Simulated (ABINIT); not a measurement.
A calculation with ABINIT 10.8.3 (patched build) of Ti2Pd (ASE script, structure typed inline):

The input run.py:

```python
import json, os
import numpy as np
from ase.units import GPa
from ase.calculators.abinit import Abinit, AbinitProfile
from ase import Atoms

atoms = Atoms(['Pd', 'Ti', 'Ti'],
              cell=[[-1.545, 1.545, 5.027], [1.545, -1.545, 5.027], [1.545, 1.545, -5.027]],
              scaled_positions=[[0.0, 0.0, 0.0], [0.66, 0.66, 0.0], [0.34, 0.34, 0.0]],
              pbc=True)

profile = AbinitProfile(command='abinit', pp_paths=[os.path.abspath('pseudos')])
params = dict(
    pps='pawxml', xc='PBE',
    ecut=598.6505,
    pawecutdg=1197.301,
    pawxcdev=0,
    kptopt=1,
    ngkpt=[12, 12, 12],
    nshiftk=1,
    shiftk=[0.0, 0.0, 0.0],
    ixc=11,
    nband=26,
    occopt=3,
    tsmear=0.05,
    nstep=100,
    tolvrs=1e-09,
    prtwf=0,
    prtden=0,
)

atoms.calc = Abinit(profile=profile, directory='run', **params)
energy = atoms.get_potential_energy()
forces = atoms.get_forces()
stress = atoms.get_stress()
print(f'energy {energy:.6f} eV')
print('forces (eV/A)')
print(np.round(forces, 5))
print('stress (GPa, Voigt, tension positive)', np.round(stress / GPa, 4))
json.dump(dict(energy=energy, forces=forces.tolist(), stress=stress.tolist(), cell=atoms.cell.tolist(), frac=atoms.get_scaled_positions(wrap=False).tolist()), open('results.json', 'w'))
```

Potentials or basis: JTH PAW PBE v2.0.

The run is started by

```bash
$ python run.py
```

Problem. Write the same calculation in another form: native input, structure typed inline.

Solution. As run:

Contents of run.abi:

```
# Pseudopotentials
pp_dirpath "./"
pseudos "Pd.GGA_PBE-JTH.xml, Ti.GGA_PBE-JTH.xml"

# Structure
acell 3*1.0
rprim
    -2.9196268625     2.9196268625     9.4996532285
     2.9196268625    -2.9196268625     9.4996532285
     2.9196268625     2.9196268625    -9.4996532285
ntypat 2
znucl 46 22
natom 3
typat 1 2 2
xred
     0.0000000000     0.0000000000     0.0000000000
     0.6600000000     0.6600000000     0.0000000000
     0.3400000000     0.3400000000     0.0000000000

# Plane-wave basis
ecut 22.0
pawecutdg 44.0
pawxcdev 0

# k points
kptopt 1
ngkpt 12 12 12
nshiftk 1
shiftk 0.0 0.0 0.0

# Exchange and correlation
ixc 11

# Bands and occupations
nband 26
occopt 3
tsmear 0.05 eV

# SCF cycle
nstep 100
tolvrs 1.0e-9

# Output
iomode 3
prtwf 0
prtden 0
prteig 0
prtebands 0
```

Potentials or basis: JTH PAW PBE v2.0.

Command:

```sh
$ abinit run.abi > log 2>&1
```

Both were run:

|  | ASE script, structure typed inline | native input, structure typed inline |
| --- | --- | --- |
| Pressure | 2.9 GPa | 2.9 GPa |
| Largest force | 0.733 eV/Å | 0.733 eV/Å |
| Band gap on the k mesh | none (metal or under the smearing width) | none (metal or under the smearing width) |
| Valence electrons inside the program's atomic spheres | Pd 17.04; Ti 10.15 | Pd 17.04; Ti 10.15 |

Keys that steer only the numerical path or the files written may differ.

Cost: two timed runs behind this (PBE single point; inputs of 3 atoms) took 17 min of wall time each, on one thread of Arm Neoverse V1. The hosts were shared, so the times are rough.
